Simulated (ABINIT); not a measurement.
# NbRu (C2/m) in ABINIT: settings compared

One crystal, NbRu, is run at these levels: PBE, LDA, PBEsol, RPBE; tasks: single point.

Program: ABINIT 10.8.3 (patched build). These are calculated values, not measurements. Logs are shortened: lines on timing, memory, paths and dates and some standing lists are left out, and cuts for length are marked. The log counts tension as positive stress, the text compression.

### 1 The structure

Symmetry: C2/m, No. 12, monoclinic system. Conventional cell: a = 4.658 Å, b = 3.274 Å, c = 4.237 Å, α = 90.00°, β = 90.20°, γ = 90.00°. Around Ru (site symmetry 2/m) lie 4 Nb at 2.68 Å and 4 Ru at 2.85 Å. Nb (site symmetry 2/m) has 4 Ru at 2.68 Å and 4 Nb at 2.85 Å as nearest neighbours.

The cell comes from a database or a generator and needn't be the stable form of this composition.

### 2 Single point, PBE

run.abi

```
# Pseudopotentials
pp_dirpath "./"
pseudos "Ru.GGA_PBE-JTH.xml, Nb.GGA_PBE-JTH.xml"

# Structure
acell 2.8467715676 2.8467715676 4.2371117851 Angstrom
rprim
     0.8180962879    -0.5750812670     0.0000000000
     0.8180962879     0.5750812670     0.0000000000
    -0.0034189726     0.0000000000     0.9999941553
ntypat 2
znucl 44 41
natom 2
typat 1 2
xred
     0.5000000000     0.5000000000     0.5000000000
     0.0000000000     0.0000000000     0.0000000000
chkprim 0
chksymtnons 0
tolsym 1.0e-6

# Plane-wave basis
ecut 19.0
pawecutdg 38.0
pawxcdev 0

# k points
kptopt 1
ngkpt 10 10 6
nshiftk 1
shiftk 0.0 0.0 0.0

# Exchange and correlation
ixc 11

# Bands and occupations
nband 19
occopt 3
tsmear 0.05 eV

# SCF cycle
nstep 100
tolvrs 1.0e-9

# Output
iomode 3
prtwf 0
prtden 0
prteig 0
prtebands 0
```

Potentials or basis: JTH PAW PBE v2.0.

The run is started by

```console
> abinit run.abi > log 2>&1
```

run.abo:

```text
.Version 10.8.3 of ABINIT
 Symmetries : space group C2/m (# 12); Bravais mC (1-face-center monocl.)
================================================================================
 Values of the parameters that define the memory need of the present run
     intxc =       0    ionmov =       0      iscf =      17    lmnmax =      18
     lnmax =       6     mgfft =      32  mpssoang =       3    mqgrid =    3001
     natom =       2  nloc_mem =       2    nspden =       1   nspinor =       1
    nsppol =       1      nsym =       4    n1xccc =       1    ntypat =       2
    occopt =       3   xclevel =       2
       mpw =         878          nfft =       18432          nkpt =         172
 PAW method is used; the additional fine FFT grid is defined by:
   mgfftf=        48    nfftf =     43200
================================================================================
================================================================================

--------------------------------------------------------------------------------
------------- Echo of variables that govern the present computation ------------
--------------------------------------------------------------------------------
 -outvars: echo values of preprocessed input variables --------
            acell      5.3796186058E+00  5.3796186058E+00  8.0069808387E+00 Bohr
              amu      1.01070000E+02  9.29063800E+01
          chkprim           0
      chksymtnons           0
             ecut      1.90000000E+01 Hartree
                       outvar_i_n : Printing only first  50 k-points.
              ixc          11
                       outvar_i_n : Printing only first  50 k-points.
         kptrlatt       10    0    0      0   10    0      0    0    6
          kptrlen      4.80418850E+01
            natom           2
            nband          19
            ngfft          24      24      32
          ngfftdg          30      30      48
             nkpt         172
            nstep         100
             nsym           4
           ntypat           2
                       prtocc : prtvol=0, do not print more k-points.
           occopt           3
        pawecutdg      3.80000000E+01 Hartree
         pawxcdev           0
           prtden           0
        prtebands           0
           prteig           0
            prtwf           0
            rprim      8.1809628790E-01 -5.7508126700E-01  0.0000000000E+00
                       8.1809628790E-01  5.7508126700E-01  0.0000000000E+00
                      -3.4189726000E-03  0.0000000000E+00  9.9999415530E-01
          spgroup          12
           tolsym      1.00000000E-06
           tolvrs      1.00000000E-09
           tsmear      1.83746611E-03 Hartree
            typat      1  2
           useylm           1
                       outvars : Printing only first  50 k-points.
           xangst      2.3216899674E+00 -2.6622251194E-17  2.1185435102E+00
                       0.0000000000E+00  0.0000000000E+00  0.0000000000E+00
            xcart      4.3873581877E+00 -5.0308763611E-17  4.0034670201E+00
                       0.0000000000E+00  0.0000000000E+00  0.0000000000E+00
             xred      5.0000000000E-01  5.0000000000E-01  5.0000000000E-01
                       0.0000000000E+00  0.0000000000E+00  0.0000000000E+00
            znucl       44.00000   41.00000

================================================================================

 chkinp: Checking input parameters for consistency.

================================================================================
== DATASET  1 ==================================================================

--- !DatasetInfo
iteration_state: {dtset: 1, }
dimensions: {natom: 2, nkpt: 172, mband: 19, nsppol: 1, nspinor: 1, nspden: 1, mpw: 878, }
cutoff_energies: {ecut:  19.0, pawecutdg:  38.0, }
electrons: {nelect:   2.90000000E+01, charge:   0.00000000E+00, occopt:   3.00000000E+00, tsmear:   1.83746611E-03, }
meta: {optdriver: 0, ionmov: 0, optcell: 0, iscf: 17, paral_kgb: 0, }
...

 Exchange-correlation functional for the present dataset will be:
  GGA: Perdew-Burke-Ernzerhof functional - ixc=11
  J.P.Perdew, K.Burke, M.Ernzerhof, PRL 77, 3865 (1996)

 Real(R)+Recip(G) space primitive vectors, cartesian coordinates (Bohr,Bohr^-1):
 R(1)=  4.4010460 -3.0937179  0.0000000  G(1)=  0.1136094 -0.1616178  0.0003884
 R(2)=  4.4010460  3.0937179  0.0000000  G(2)=  0.1136094  0.1616178  0.0003884
 R(3)= -0.0273756  0.0000000  8.0069340  G(3)=  0.0000000  0.0000000  0.1248917
 Unit cell volume ucvol=  2.1803834E+02 bohr^3
 Angles (23,13,12)=  9.01602593E+01  9.01602593E+01  7.02106471E+01 degrees

 Coarse grid specifications (used for wave-functions):

 getcut: wavevector=  0.0000  0.0000  0.0000  ngfft=  24  24  32
         ecut(hartree)=     19.000   => boxcut(ratio)=   2.03677

 Fine grid specifications (used for densities):

 getcut: wavevector=  0.0000  0.0000  0.0000  ngfft=  30  30  48
         ecut(hartree)=     38.000   => boxcut(ratio)=   2.00965

--- Pseudopotential description ------------------------------------------------
- pspini: atom type   1  psp file is ./Ru.GGA_PBE-JTH.xml
 Pseudopotential format is: paw10
 basis_size (lnmax)=  6 (lmn_size= 18), orbitals=   0   0   1   1   2   2
 Spheres core radius: rc_sph= 2.21046734
 Shapefunction is SIN type: shapef(r)=[sin(pi*r/rshp)/(pi*r/rshp)]**2
 Radius for shape functions =  2.00219127
 Compensation charge density is not taken into account in XC energy/potential

- pspini: atom type   2  psp file is ./Nb.GGA_PBE-JTH.xml
 Pseudopotential format is: paw10
 basis_size (lnmax)=  6 (lmn_size= 18), orbitals=   0   0   1   1   2   2
 Spheres core radius: rc_sph= 2.22094190
 Shapefunction is BESSEL type: shapef(r,l)=aa(1,l)*jl(q(1,l)*r)+aa(2,l)*jl(q(2,l)*r)
 Radius for shape functions =  1.90969629
 Compensation charge density is not taken into account in XC energy/potential

   1.38674105E+03                                ecore*ucvol(ha*bohr**3)
--------------------------------------------------------------------------------

================================================================================

--- !BeginCycle
iteration_state: {dtset: 1, }
solver: {iscf: 17, nstep: 100, nline: 4, wfoptalg: 10, }
[... 7 lines left out ...]
 ETOT  4  -153.23241096602     2.023E-02 3.715E-02 1.913E+00
 ETOT  5  -153.22984952654     2.561E-03 1.471E-02 2.234E-01
 ETOT  6  -153.22946028701     3.892E-04 3.926E-03 2.084E-02
 ETOT  7  -153.22945932771     9.593E-07 2.807E-03 6.494E-03
 ETOT  8  -153.22944892675     1.040E-05 4.959E-03 2.967E-04
 ETOT  9  -153.22944907747    -1.507E-07 5.886E-03 2.506E-05
 ETOT 10  -153.22944902344     5.403E-08 5.047E-03 9.964E-07
 ETOT 11  -153.22944902465    -1.209E-09 3.568E-03 5.438E-07
 ETOT 12  -153.22944902363     1.025E-09 1.821E-03 4.267E-08
 ETOT 13  -153.22944902357     5.741E-11 1.068E-03 6.736E-10

 At SCF step   13       nres2   =  6.74E-10 < tolvrs=  1.00E-09 =>converged.

 Cartesian components of stress tensor (hartree/bohr^3)
  sigma(1 1)=  1.14045078E-04  sigma(3 2)=  0.00000000E+00
  sigma(2 2)=  7.80596599E-05  sigma(3 1)= -7.35008911E-06
  sigma(3 3)=  8.94148382E-05  sigma(2 1)=  0.00000000E+00

--- !ResultsGS
iteration_state: {dtset: 1, }
comment   : Summary of ground state results
lattice_vectors:
- [  4.4010460,  -3.0937179,   0.0000000, ]
- [  4.4010460,   3.0937179,   0.0000000, ]
- [ -0.0273756,   0.0000000,   8.0069340, ]
lattice_lengths: [   5.37962,    5.37962,    8.00698, ]
lattice_angles: [ 90.160,  90.160,  70.211, ] # degrees, (23, 13, 12)
lattice_volume:   2.1803834E+02
convergence: {deltae:  5.741E-11, res2:  6.736E-10, residm:  1.068E-03, diffor: null, }
etotal    :  -1.53229449E+02
entropy   :   0.00000000E+00
fermie    :   5.14664217E-01
cartesian_stress_tensor: # hartree/bohr^3
- [  1.14045078E-04,   0.00000000E+00,  -7.35008911E-06, ]
- [  0.00000000E+00,   7.80596599E-05,   0.00000000E+00, ]
- [ -7.35008911E-06,   0.00000000E+00,   8.94148382E-05, ]
pressure_GPa:  -2.7609E+00
xred      :
- [  5.0000E-01,   5.0000E-01,   5.0000E-01, Ru]
- [  0.0000E+00,   0.0000E+00,   0.0000E+00, Nb]
cartesian_forces: # hartree/bohr
- [ -0.00000000E+00,  -0.00000000E+00,  -0.00000000E+00, ]
- [ -0.00000000E+00,  -0.00000000E+00,  -0.00000000E+00, ]
force_length_stats: {min:   0.00000000E+00, max:   0.00000000E+00, mean:   0.00000000E+00, }
...

 Integrated electronic density in atomic spheres:
 ------------------------------------------------
 Atom  Sphere_radius  Integrated_density
    1        2.21047         13.68499328
    2        2.22094         10.16461392

================================================================================

 ----iterations are completed or convergence reached----

 Mean square residual over all n,k,spin=   71.798E-08; max=  10.683E-04
 reduced coordinates (array xred) for    2 atoms
       0.500000000000      0.500000000000      0.500000000000
       0.000000000000      0.000000000000      0.000000000000
 rms dE/dt=  0.0000E+00; max dE/dt=  0.0000E+00; dE/dt below (all hartree)
    1       0.000000000000      0.000000000000      0.000000000000
    2       0.000000000000      0.000000000000      0.000000000000

 cartesian coordinates (angstrom) at end:
    1      2.32168996740463    -0.00000000000000     2.11854351022637
    2      0.00000000000000     0.00000000000000     0.00000000000000

 cartesian forces (hartree/bohr) at end:
    1     -0.00000000000000    -0.00000000000000    -0.00000000000000
    2     -0.00000000000000    -0.00000000000000    -0.00000000000000
 frms,max,avg= 0.0000000E+00 0.0000000E+00   0.000E+00  0.000E+00  0.000E+00 h/b

 cartesian forces (eV/Angstrom) at end:
    1     -0.00000000000000    -0.00000000000000    -0.00000000000000
    2     -0.00000000000000    -0.00000000000000    -0.00000000000000
 frms,max,avg= 0.0000000E+00 0.0000000E+00   0.000E+00  0.000E+00  0.000E+00 e/A
 length scales=  5.379618605785  5.379618605785  8.006980838695 bohr
              =  2.846771567600  2.846771567600  4.237111785100 angstroms
 Fermi (or HOMO) energy (hartree) =   0.51466   Average Vxc (hartree)=  -0.46583
 Eigenvalues (hartree) for nkpt= 172  k points:
 kpt#   1, nband= 19, wtk=  0.00167, kpt=  0.0000  0.0000  0.0000 (reduced coord)
  -2.15594   -1.50835   -1.05623   -1.04996   -1.04264   -0.63025   -0.61033   -0.60368
   0.25752    0.32508    0.38575    0.42346    0.45585    0.49240    0.50662    0.54104
   0.61078    0.61737    0.62522
      occupation numbers for kpt#   1
   2.00000    2.00000    2.00000    2.00000    2.00000    2.00000    2.00000    2.00000
   2.00000    2.00000    2.00000    2.00000    2.00000    1.99999    1.97516    0.00000
   0.00000    0.00000    0.00000
 prteigrs : prtvol=0 or 1, do not print more k-points.

--- !EnergyTerms
iteration_state     : {dtset: 1, }
comment             : Components of total free energy in Hartree
kinetic             :  2.47065333657069E+01
hartree             :  2.48372651682644E+01
xc                  : -1.04953490263841E+01
Ewald energy        : -1.27650058236319E+02
psp_core            :  6.36007896329465E+00
local_psp           : -9.19982974565985E+01
PAW spherical_terms :  2.10110584555843E+01
internal            : -1.53228768766451E+02
'-kT*entropy'       : -6.96983664691027E-04
total_energy        : -1.53229465750116E+02
total_energy_eV     : -4.16958617679172E+03
...

--- !EnergyTermsDC
iteration_state     : {dtset: 1, }
comment             : '"Double-counting" decomposition of free energy'
band_energy         : -1.19964979544683E+01
Ewald energy        : -1.27650058236319E+02
psp_core            :  6.36007896329465E+00
xc_dc               : -2.24797395120308E+01
PAW spherical_terms :  2.53746469961979E+00
internal            : -1.53228752039903E+02
'-kT*entropy'       : -6.96983664691027E-04
total_energy_dc     : -1.53229449023568E+02
total_energy_dc_eV  : -4.16958572163917E+03
...

--- !EnergyTermsWithPAWCore
iteration_state     : {dtset: 1, }
comment             : 'Components of total free energy, including PAW core contributions'
Total energy        : -8.35108170322067E+03
Total energy DC     : -8.35108168649412E+03
Total energy (eV)   : -2.27244509798083E+05
Total energy DC (eV): -2.27244509342930E+05
...

 Cartesian components of stress tensor (hartree/bohr^3)
  sigma(1 1)=  1.14045078E-04  sigma(3 2)=  0.00000000E+00
  sigma(2 2)=  7.80596599E-05  sigma(3 1)= -7.35008911E-06
  sigma(3 3)=  8.94148382E-05  sigma(2 1)=  0.00000000E+00

-Cartesian components of stress tensor (GPa)         [Pressure= -2.7609E+00 GPa]
- sigma(1 1)=  3.35532203E+00  sigma(3 2)=  0.00000000E+00
- sigma(2 2)=  2.29659448E+00  sigma(3 1)= -2.16247088E-01
- sigma(3 3)=  2.63067536E+00  sigma(2 1)=  0.00000000E+00

== END DATASET(S) ==============================================================
================================================================================

 -outvars: echo values of variables after computation  --------
            acell      5.3796186058E+00  5.3796186058E+00  8.0069808387E+00 Bohr
           etotal     -1.5322944902E+02
            fcart     -0.0000000000E+00 -0.0000000000E+00 -0.0000000000E+00
                      -0.0000000000E+00 -0.0000000000E+00 -0.0000000000E+00
            rprim      8.1809628790E-01 -5.7508126700E-01  0.0000000000E+00
                       8.1809628790E-01  5.7508126700E-01  0.0000000000E+00
                      -3.4189726000E-03  0.0000000000E+00  9.9999415530E-01
           strten      1.1404507768E-04  7.8059659919E-05  8.9414838175E-05
                       0.0000000000E+00 -7.3500891148E-06  0.0000000000E+00
           xangst      2.3216899674E+00 -2.6622251194E-17  2.1185435102E+00
                       0.0000000000E+00  0.0000000000E+00  0.0000000000E+00
             xred      5.0000000000E-01  5.0000000000E-01  5.0000000000E-01
                       0.0000000000E+00  0.0000000000E+00  0.0000000000E+00
 Calculation completed.
```

It took 81 s on 1 thread of Arm Neoverse V2, shared host; peak memory 0.17 GiB.

What came out:

| Item | Value |
| --- | --- |
| Free energy | -4169.5857 eV |
| Pressure | -2.8 GPa |
| Band gap on the k mesh | none (metal or under the smearing width) |
| Valence electrons inside the program's atomic spheres | Ru 13.69; Nb 10.16 |

Stress tensor (GPa, compression positive):
```
-3.36  0.00  0.22
 0.00 -2.30  0.00
 0.22  0.00 -2.63
```

[end of part 1 of 2]
